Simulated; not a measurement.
# Does relaxation matter for the field gradients of ZrO2 with arsenic replacing O?

Start: a supercell of ZrO2 (baddeleyite type, P2_1/c) built from a Materials Project structure (computed, not necessarily an observed phase), with all atoms left at the host's positions.

```
CELL_PARAMETERS angstrom
-6.02785 5.22811 5.25757
4.28012 -5.22811 5.25757
6.02785 5.22811 -5.25757
ATOMIC_POSITIONS crystal
Zr 0.87413 0.75705 0.84077
Zr 0.37413 0.25705 0.84077
Zr 0.37413 0.75705 0.34077
Zr 0.87413 0.25705 0.34077
Zr 0.41627 0.50705 0.63292
Zr 0.91627 0.00705 0.63292
Zr 0.91627 0.50705 0.13292
Zr 0.41627 0.00705 0.13292
Zr 0.58373 0.49295 0.36708
Zr 0.08373 0.99295 0.36708
Zr 0.08373 0.49295 0.86708
Zr 0.58373 0.99295 0.86708
Zr 0.12587 0.24295 0.15923
Zr 0.62587 0.74295 0.15923
Zr 0.62587 0.24295 0.65923
Zr 0.12587 0.74295 0.65923
O 0.50506 0.45652 0.11775
O 0.00506 0.95652 0.11775
O 0.00506 0.45652 0.61775
O 0.50506 0.95652 0.61775
O 0.33877 0.20652 0.20146
O 0.83877 0.70652 0.20146
O 0.83877 0.20652 0.70146
O 0.33877 0.70652 0.70146
As 0.13941 0.28605 0.40406
O 0.63941 0.78605 0.40406
O 0.63941 0.28605 0.90406
O 0.13941 0.78605 0.90406
O 0.61801 0.46395 0.60336
O 0.11801 0.96395 0.60336
O 0.11801 0.46395 0.10336
O 0.61801 0.96395 0.10336
O 0.38199 0.53605 0.39664
O 0.88199 0.03605 0.39664
O 0.88199 0.53605 0.89664
O 0.38199 0.03605 0.89664
O 0.86059 0.71395 0.59594
O 0.36059 0.21395 0.59594
O 0.36059 0.71395 0.09594
O 0.86059 0.21395 0.09594
O 0.66123 0.79348 0.79854
O 0.16123 0.29348 0.79854
O 0.16123 0.79348 0.29854
O 0.66123 0.29348 0.29854
O 0.49494 0.54348 0.88225
O 0.99494 0.04348 0.88225
O 0.99494 0.54348 0.38225
O 0.49494 0.04348 0.38225
```

Atoms are numbered from 1 in the order listed; like atoms form one site, named after its first atom.

All values are calculated (DFT, PBE, plane waves and PAW, scalar-relativistic, 420 eV cutoff, Γ-centred 3×3×3 k-points, Fermi–Dirac smearing 0.01 eV, cell charge -1), not measured.

The largest force at the start is 8.6 eV/Å. Relaxing the ions at fixed cell moves them by 0.399 Å at most (atom 25, As) and 0.132 Å rms.

| site | atom | moved (Å) | first shell before | first shell after | V_zz before (10²¹ V/m²) | η before |
| --- | --- | --- | --- | --- | --- | --- |
| Zr2 | 2 | 0.058 | 7 O at 2.06–2.26 Å | 7 O at 2.06–2.27 Å | 5.56 | 0.10 |
| Zr4 | 4 | 0.260 | 6 O at 2.06–2.26 Å, 1 As at 2.26 Å | 6 O at 1.99–2.28 Å, 1 As at 2.43 Å | -7.43 | 0.65 |
| Zr5 | 5 | 0.369 | 6 O at 2.06–2.26 Å, 1 As at 2.16 Å | 5 O at 1.98–2.40 Å, 1 As at 2.38 Å; also 1 O at 2.46 Å | -9.13 | 0.63 |
| Zr8 | 8 | 0.071 | 7 O at 2.06–2.26 Å | 7 O at 2.04–2.28 Å | 5.64 | 0.12 |
| Zr9 | 9 | 0.060 | 7 O at 2.06–2.26 Å | 7 O at 2.03–2.26 Å | 5.49 | 0.08 |
| Zr12 | 12 | 0.073 | 7 O at 2.06–2.26 Å | 7 O at 2.05–2.29 Å | 5.61 | 0.03 |
| Zr13 | 13 | 0.041 | 6 O at 2.06–2.26 Å, 1 As at 2.18 Å | 6 O at 2.02–2.35 Å, 1 As at 2.56 Å | -7.30 | 0.91 |
| Zr14 | 14 | 0.049 | 7 O at 2.06–2.26 Å | 7 O at 2.05–2.26 Å | 5.59 | 0.17 |
| Zr15 | 15 | 0.028 | 7 O at 2.06–2.26 Å | 7 O at 2.07–2.26 Å | 5.45 | 0.12 |
| Zr16 | 16 | 0.061 | 7 O at 2.06–2.26 Å | 7 O at 2.02–2.30 Å | 5.55 | 0.11 |
| O21 | 21 | 0.053 | 3 Zr at 2.06–2.16 Å | 3 Zr at 2.02–2.20 Å | -1.17 | 0.78 |
| O24 | 24 | 0.097 | 3 Zr at 2.06–2.16 Å | 3 Zr at 2.05–2.20 Å | 0.74 | 0.82 |
| As | 25 | 0.399 | 4 Zr at 2.16–2.26 Å | 4 Zr at 2.38–2.56 Å | 8.65 | 0.75 |
| O29 | 29 | 0.149 | 4 Zr at 2.16–2.26 Å | 4 Zr at 2.09–2.26 Å | 1.10 | 0.57 |
| O34 | 34 | 0.168 | 4 Zr at 2.16–2.26 Å | 4 Zr at 2.13–2.32 Å | 1.32 | 0.24 |
| O38 | 38 | 0.204 | 4 Zr at 2.16–2.26 Å | 4 Zr at 2.10–2.46 Å | 1.40 | 0.85 |

(1) How do the gradients change?

Answers

(1) 

```
site  atom  V_zz after  η after  change of V_zz
 Zr2     2        3.54     0.64           -2.02
 Zr4     4      -14.03     0.97           -6.60
 Zr5     5      -10.71     0.56           -1.58
 Zr8     8        8.26     0.17           +2.62
 Zr9     9        7.41     0.91           +1.92
Zr12    12        6.31     0.91           +0.70
Zr13    13        8.17     0.10               –
Zr14    14       -7.87     0.68               –
Zr15    15       -6.47     0.96               –
Zr16    16       -7.32     0.67               –
 O21    21       -0.83     0.38           +0.34
 O24    24        1.67     0.70           +0.93
  As    25       -9.25     0.95               –
 O29    29       -1.85     0.44               –
 O34    34       -1.90     0.05               –
 O38    38        0.85     0.74               –
```

The largest change of V_zz along a kept axis is on Zr4, from -7.43 to -14.03. The whole tensor moves most on Zr5, by 11.43 along its most changed direction. In per cent, |V_zz| changes by -36 to +89 on Zr, -29 to +125 on O (all sites that start above 0.5, bar those whose gradient vanishes or changes sign or whose main axis turns by over 40°). Where |V_zz| stays above 0.1 and the axes keep their order, η moves most on Zr12, from 0.03 to 0.91. On Zr5, Zr8, O46, O40 (not all in the table) V_xx and V_yy change places (or their axes turn by over 50°), so the two values of η hide a larger change. On As, Zr13, Zr14, Zr16, Zr15, O38, O34, O29 and 11 more sites (not all in the table) the largest principal value lies along another axis in the second run, so the two V_zz can't be compared directly. The table leaves out 32 of the 48 sites, with |V_zz| up to 9.89; their tensors move by 4.65 at most along any direction. The statements above cover all sites. The host's own positions weren't relaxed first, so part of the change far from the defect can be the host's relaxation.

The defect repeats with the cell of 48 atoms, so it feels its images: sites between two images don't show the values beside a lone defect, and zeros or small values of η there can come from the images' arrangement. O and Zr carry a gradient in the pure host already, so the values there aren't the defect's effect alone. A uniform background compensates the cell's charge. Without spin–orbit coupling (the program notes it for Zr) the gradients can shift by some per cent, and by up to a factor of two, as the program warns.
Before: The cell keeps the host's lattice, where the PBE pressure is 11 GPa (in a charged cell this depends on the convention for the mean potential). The neighbours have not yet relaxed around the defect (largest force 8.6 eV/Å), so the values at and beside it are those of a strained start, not of the defect in a real crystal.
After: The cell keeps the host's lattice, where the PBE pressure is 9 GPa (in a charged cell this depends on the convention for the mean potential).

Of two timed runs behind this (inputs of 48 atoms), the shorter needed 2.4 min of wall time and the longer 9 min, on 4 threads of Arm Neoverse V2. Launch command: `dft run input.yaml --threads 4 --pin off --max-ram 8192MiB --backend cpu --events-out ev --progress --plain --runs-dir out`. The machines were shared with other jobs. The program was a development build.
